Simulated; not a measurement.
**Structure relaxation of Sr₂MgWO₆**

These are results of DFT PBE, scalar-relativistic, plane waves, PAW, not measurements. Cutoff 420 eV, Γ-centred k mesh, Gaussian smearing, no spin polarisation in the final step.

The start is a database structure of Sr₂MgWO₆, space group Fm-3m (No. 225).

```
CELL_PARAMETERS angstrom
0.00000 4.01464 4.01464
4.01464 0.00000 4.01464
4.01464 4.01464 0.00000
ATOMIC_POSITIONS crystal
Sr 0.25000 0.25000 0.25000
Sr 0.75000 0.75000 0.75000
Mg 0.50000 0.50000 0.50000
W 0.00000 0.00000 0.00000
O 0.75732 0.24268 0.75732
O 0.24268 0.24268 0.75732
O 0.75732 0.75732 0.24268
O 0.75732 0.24268 0.24268
O 0.24268 0.75732 0.24268
O 0.24268 0.75732 0.75732
```

Steps on the 4×4×4 mesh (10 atoms). 3 of 4 steps are shown, and the free energy counts from the last. Trial steps that were taken back and renewals of the plane-wave basis can be among the rows.

```json
{"step": "1", "ΔF (meV/atom)": "3.8", "V (Å³/atom)": "12.94", "P (GPa)": "-3.44", "largest force component (eV/Å)": "0.566"}
{"step": "2", "ΔF (meV/atom)": "-0.6", "V (Å³/atom)": "12.70", "P (GPa)": "0.78", "largest force component (eV/Å)": "0.113"}
{"step": "4", "ΔF (meV/atom)": "0.0", "V (Å³/atom)": "12.74", "P (GPa)": "-0.10", "largest force component (eV/Å)": "0.007"}
```

A final relaxation ran on a 6×6×6 mesh. The relaxed crystal, Fm-3m (No. 225):

```cif
data_structure
_symmetry_space_group_name_H-M 'Fm-3m'
_symmetry_Int_Tables_number 225
_cell_length_a 7.9864
_cell_length_b 7.9864
_cell_length_c 7.9864
_cell_angle_alpha 90.000
_cell_angle_beta 90.000
_cell_angle_gamma 90.000
_cell_volume 509.40
loop_
_atom_site_label
_atom_site_type_symbol
_atom_site_symmetry_multiplicity
_atom_site_Wyckoff_symbol
_atom_site_fract_x
_atom_site_fract_y
_atom_site_fract_z
_atom_site_occupancy
Sr1 Sr 8 c 0.25000 0.75000 0.75000 1
Mg1 Mg 4 b 0.50000 0.00000 0.00000 1
W1 W 4 a 0.00000 0.00000 0.00000 1
O1 O 24 e 0.50000 0.25847 0.00000 1
```

```
Volume per atom          : 12.73 Å³
Density                  : 6.25 g/cm³
Energy over the elements : -2.744 eV/atom
Gap on the 6×6×6 mesh    : 2.88 eV
```

Formation energies are uncorrected and refer to the elements' standard structures at the same level (O₂ as a molecule).

The final run used a 6×6×6 mesh on its 10-atom cell and 0.02 eV smearing. Spin–orbit coupling is left out.

A structure relaxed within its symmetry needn't be a true minimum.

Cost: 3 runs of about 0.83 core-minutes in all, on Arm Neoverse V1 (shared hosts).